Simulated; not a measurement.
## MoS$_{2}$: from supercell energies to defect levels (S vacancy)

Method: DFT PBE, scalar-relativistic, plane waves, PAW. Run with 420 eV cutoff, 2×2×2 k-mesh, shifted by half a step, Gaussian smearing of 0.01 eV, collinear spin in charge +1, -1 alone.

Host crystal, relaxed:

```xyz
3
Lattice="1.5926 0.9195 7.4383 -1.5926 0.9195 7.4383 0.0000 -1.8390 7.4383" Properties=species:S:1:pos:R:3 pbc="T T T"
Mo    0.0000    0.0000   22.3100
S     0.0000    0.0000    8.9959
S     0.0000    0.0000    5.8708
```

The S vacancy was set at (0.403, 0.403, 0.403) of the host cell, in a supercell of 39 sites (850 Å³), relaxed at fixed cell in each charge q. The host's Kohn–Sham gap is 1.45 eV and its static dielectric constant 9.7 (mean). For each charge: the supercell's free energy over the neutral one with q electrons exchanged at the valence band top, F(q) − F(0) + qE_v; the image-charge term; and the term that aligns the potential far from the defect with the host's.

| q | F(q) − F(0) + qE_v (eV) | image charge (eV) | alignment (eV) |
| --- | --- | --- | --- |
| +2 | 0.930 | 1.029 | -0.908 |
| +1 | 0.374 | 0.257 | -0.332 |
| 0 | 0.000 | 0.000 | 0.000 |
| -1 | 0.757 | 0.257 | 0.174 |

Q: Add the terms and find the levels between neighbouring charges, ε(q/q′) = [A(q′) − A(q)]/(q − q′), with and without the two corrections.

A: A(q): 1.051 eV for +2, 0.298 eV for +1, 0.000 eV for 0, 1.188 eV for -1.
| level | corrected (eV over E_v) | uncorrected (eV) |
| --- | --- | --- |
| (+2/+1) | -0.75 | -0.56 |
| (+1/0) | -0.30 | -0.37 |
| (0/-1) | 1.19 | 0.76 |

As a check, a point charge in a simple cubic cell of this volume has q²αe²/(2εL) = 0.223 q² eV (e² = 14.40 eV Å, α = 2.837, L = 9.47 Å); the shape of the real cell and the anisotropy of ε can change it somewhat. The term grows as q², so it pushes donor levels down and acceptor levels up. The program doubts the alignment for q = +2, +1, -1, so levels beside it are uncertain by about that term.

Q: Which of these charges is lowest with the Fermi level at the valence band top, at mid-gap and at the conduction band bottom?

A: The line A(q) + qE_F that lies lowest gives the charge: 0 at E_F = 0.00 eV, 0 at E_F = 0.73 eV, -1 at E_F = 1.45 eV. (+2/+1) and (+1/0) fall outside this Kohn–Sham gap, so the change of charge isn't reached within it; the real gap is usually wider and may hold a localised level, while a level that comes from a carrier in the host's bands only marks the band edge and moves with it. In charge +1, -1 the cell has partly filled levels, from a carrier spread over the host's bands, a defect level that the small cell broadens into a band, or a degenerate defect level that the symmetric start can't split, so the levels beside it are doubtful. In charge +2 the extra carrier may sit in the host's bands, sampled away from their edge; a term of -1.05 eV would put the level beside it at that edge (it also undoes corrections that don't apply to a spread carrier) and isn't included above. In charge +1 the extra carrier may sit in the host's bands, sampled away from their edge; a term of -0.30 eV would put the level beside it at that edge (it also undoes corrections that don't apply to a spread carrier) and isn't included above. Charges beyond those computed could lie lower near the band edges.

Q: The neutral defect forms at 2.68 eV with atoms taken from and returned to the elements. What are the formation energies at those three Fermi levels, and what share of sites would hold the defect at 1200 K with E_F at mid-gap, if the host still stood at that temperature?

A: E_f = E_f(0) + A(q) + qE_F = 2.68, 2.68, 2.42 eV. In the dilute limit the share is exp(−E_f/k_BT) = exp(−2.684/0.1034) = 5.4×10⁻¹², leaving out degeneracy and vibrational entropy. This is the S-rich limit; a poorer supply of S lowers E_f, in a binary host by up to its heat of formation per S atom. The small cell and the narrow Kohn–Sham gap leave errors of tenths of an eV or more, which change the share by orders of magnitude.

Among the charges computed, the sulfur vacancy is neutral at the valence band top and at mid-gap, and the results give no support to the common idea that it is the donor behind n-type MoS₂. Removing a sulfur atom leaves three neighbouring Mo atoms with unsaturated 4d orbitals. Their two leftover electrons fill a symmetric combination near the valence band, while a degenerate pair higher in the gap stays empty. This favours electron capture over donation, in keeping with the negative charge found at the conduction band bottom, though the acceptor level's depth remains tentative.

The host's layer repeat, 7.4383 Å along the stacking axis, is well beyond that of real bulk MoS₂, probably because PBE lacks the dispersion attraction that holds the layers together. The Mo–S bonding around the vacancy should suffer little, but weaker coupling between sulfur p orbitals of adjacent layers probably widens the gap, partly masking PBE's usual underestimate. The position of the acceptor level relative to the conduction band therefore can't be carried over directly to the compact crystal.

Run times: 7 of the runs behind this needed 3.3 to 89 s of wall time each (median 51 s), on 1 to 10 threads of various AMD EPYC and Intel Xeon processors (where recorded). Among them: PBE relaxation (4 runs, 38 atoms), 41 to 89 s each on 4 threads; PBE single point (39 atoms), 65 s on 4 threads. Launch command of the longest: `dft run input.yaml --threads 4 --pin off --max-ram 10240MiB --backend cpu --events-out ev --progress --plain --runs-dir out`. Each time covers all that its run computed. Some machines were shared, so the times are rough. The program was a development build.
